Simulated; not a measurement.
**Levels of theory for ZnSnO₃ (R-3)**

All numbers come from a PAW code. (Simulation; no magnetic order is allowed.)

ZnSnO₃ (R-3) from a database of computed structures, relaxed with r2SCAN. It is trigonal, R-3 (No. 148); conventional cell a = 5.299 Å, c = 14.060 Å, 11.40 Å³ an atom. Zn is surrounded by 6 O at 2.03–2.29 Å; Sn is surrounded by 6 O at 2.04–2.12 Å; O is surrounded by 2 Zn at 2.03–2.29 Å and 2 Sn at 2.04–2.12 Å.

```cif
data_structure
_symmetry_space_group_name_H-M 'R-3:H'
_symmetry_Int_Tables_number 148
_cell_length_a 5.2992
_cell_length_b 5.2992
_cell_length_c 14.0600
_cell_angle_alpha 90.000
_cell_angle_beta 90.000
_cell_angle_gamma 120.000
_cell_volume 341.93
loop_
_atom_site_label
_atom_site_type_symbol
_atom_site_symmetry_multiplicity
_atom_site_Wyckoff_symbol
_atom_site_fract_x
_atom_site_fract_y
_atom_site_fract_z
_atom_site_occupancy
Zn1 Zn 6 c 0.33333 0.66667 0.30182 1
Sn1 Sn 6 c 0.66667 0.33333 0.18359 1
O1 O 18 f 0.99262 0.29867 0.24812 1
```

On this one geometry the levels give:
```json
{"level": "PBE+SOC", "k mesh": "6×6×6", "gap (eV)": "1.60", "kind": "indirect", "edges": "(-0.021, 0.094, 1/4) → Γ", "least direct gap (eV)": "1.67", "rough cost": "4 core-minutes"}
{"level": "r2SCAN", "k mesh": "6×6×6", "gap (eV)": "2.20", "kind": "indirect", "edges": "(-0.021, 0.094, 1/4) → Γ", "least direct gap (eV)": "2.27", "rough cost": "50 core-seconds"}
{"level": "HSE06", "k mesh": "4×4×4", "gap (eV)": "3.36", "kind": "indirect", "edges": "(-0.021, 0.094, 1/4) → Γ", "least direct gap (eV)": "3.43", "rough cost": "9 core-minutes"}
{"level": "PBE0", "k mesh": "4×4×4", "gap (eV)": "4.06", "kind": "indirect", "edges": "(-0.021, 0.094, 1/4) → Γ", "least direct gap (eV)": "4.14", "rough cost": "9 core-minutes"}
```
Wave cutoffs: 420 eV, 500 eV (r2SCAN).
Points off the special ones are mesh points or PBE's searched band edges, reused at the other levels. PBE's own run along the path (1.62 eV) came before the search for the edges and missed one, so it isn't listed.
Costs come from shared machines and give only the order. The runs had 4 threads of Arm Neoverse V1, on a shared host.

The HSE06 gap is indirect, 3.36 eV (k = (-0.021, 0.094, 1/4) to Γ), below the direct gap of 3.43 eV at Γ.

Among these functionals the gap stays indirect.

On the PBEsol cell (a = 5.308 Å, c = 14.026 Å), with PBEsol: All optical modes at Γ are real, from 113 to 607 cm⁻¹ without the longitudinal term; this says nothing of other wave vectors. With the long-range field the highest mode reaches 617 cm⁻¹. By the program's warning the force constants, and with them frequencies and ε⁰, aren't converged on this mesh. The electronic dielectric tensor ε∞ is 4.96 along x and y, 4.64 along z. With the ions relaxed, ε⁰ is 12.8 along x and y, 19.1 along z. Born charges, averaged over directions: Zn +2.50, Sn +3.92, O -2.14 e.

Only the levels marked +SOC include spin-orbit coupling.

Coordinates of k points refer to the reciprocal vectors of the primitive cell of the runs.

The meshes of the hybrids are coarse, so their gaps aren't converged to the digits shown.
